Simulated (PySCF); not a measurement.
**HfTe2 in PySCF: convergence with density cutoff**

The system is HfTe2.

```
Hf Te
1.0
     3.99240    0.00000    0.00000
    -1.99620    3.45752    0.00000
     0.00000    0.00000    7.03236
Hf Te
1 2
Direct
  0.00000 0.00000 0.00000
  0.66667 0.33333 0.75270
  0.33333 0.66667 0.24730
```

The cell is a database's computed one.

```yaml
Program: PySCF 2.14.0
Task: convergence study
Functional: PBE
Potentials_or_basis: DZVP-MOLOPT-SR/GTH-PBE (potentials made for PBE)
k_mesh: 2 × 2 × 1
Occupations: fermi-dirac, width 0.05 eV
Spin: no spin polarisation
```

These are the settings of the first run; the series varies density cutoff, with any setting tied to it.

Hardware: 2 threads of Intel(R) Xeon(R) 6975P-C (Granite Rapids) (shared host).

Q: The values tried are 12 Ha, 20 Ha, 28 Ha, 40 Ha, 52 Ha, 64 Ha, 80 Ha, 100 Ha, 120 Ha, loosest first. From which on does the energy stay within 1 meV/atom of the tightest run that finished?

A: From 52 Ha on.

| density cutoff | energy less the tightest run, at zero smearing (meV/atom) | SCF cycles | CPU time (s) | peak memory (GiB) |
| --- | --- | --- | --- | --- |
| 12 Ha | 2324.54 | 11 | 6.5 | 0.14 |
| 20 Ha | 315.01 | 9 | 10 | 0.16 |
| 28 Ha | -7.64 | 9 | 260 | 0.71 |
| 40 Ha | -21.94 | 10 | 390 | 0.63 |
| 52 Ha | -0.27 | 10 | 470 | 0.57 |
| 64 Ha | -0.29 | 10 | 540 | 0.58 |
| 80 Ha | -0.93 | 10 | 620 | 0.56 |
| 100 Ha | -0.31 | 10 | 670 | 0.47 |
| 120 Ha | 0.00 | 10 | 710 | 0.48 |

The tightest run that finished is the yardstick and may itself not be fully converged.

Caveat, for the tightest run too: the k mesh is coarse (spacing up to 0.91 Å⁻¹), so the values aren't converged; the basis of atomic orbitals isn't converged, which shifts pressures, moduli and gaps. Spin-orbit coupling is left out, which matters for the levels of Hf, Te.
